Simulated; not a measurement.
Crystal: ZnCdO2.

```
Cd Zn O
1.0
     3.44643    0.00000    0.00000
    -1.72322    2.98470    0.00000
     0.00000    0.00000    5.70527
Cd Zn O
1 1 2
Direct
  0.66667 0.33333 0.49044
  0.00000 0.00000 0.99694
  0.00000 0.00000 0.65063
  0.66667 0.33333 0.09799
```

The cell comes from a database or a generator and needn't be the stable form of this composition.

| Property | Result |
| --- | --- |
| Program | unnamed code |
| Task | relaxation of cell and atoms |
| Functional | PBEsol |
| Potentials or basis | all-electron LAPW, scalar-relativistic |
| Basis error allowed | 0.002 eV/atom |
| k mesh | 9 × 9 × 5 |
| Occupations | fermi-dirac, width 0.05 eV |
| Spin | no spin polarisation |

At the start: volume 14.67 Å³/atom.

Where does the relaxation end?

Over 6 steps the energy falls by 18.1 meV/atom and the volume is 13.80 Å³/atom (-5.9 %); space group P3m1 (No. 156, to 0.05 Å).

The path:
```
step  energy change (eV)  largest force (eV/Å)  volume (Å³)
   1              0.0000                0.1195        58.69
   2             -0.0644                0.2158        56.12
   3             -0.0719                0.0601        55.22
   4             -0.0722                0.0211        55.22
   5             -0.0723                0.0187        55.21
   6             -0.0723                0.0187        55.21
```

Final structure:
```
Cd Zn O
1.0
     3.37100    0.00000    0.00000
    -1.68550    2.91937    0.00000
     0.00000    0.00000    5.61042
Cd Zn O
1 1 2
Direct
  0.66667 0.33333 0.48877
  0.00000 0.00000 0.99702
  0.00000 0.00000 0.65204
  0.66667 0.33333 0.09818
```

The PBEsol cell relaxation behind this (4 atoms in its input) took 3.3 min (wall time) on 2 threads of Arm Neoverse V1, with a peak memory of 0.58 GiB. The command was `dft run input.yaml --threads 2 --pin off --max-ram 8192MiB --backend cpu --events-out ev --progress --plain --runs-dir out`. The host was shared, and the program was a development build.
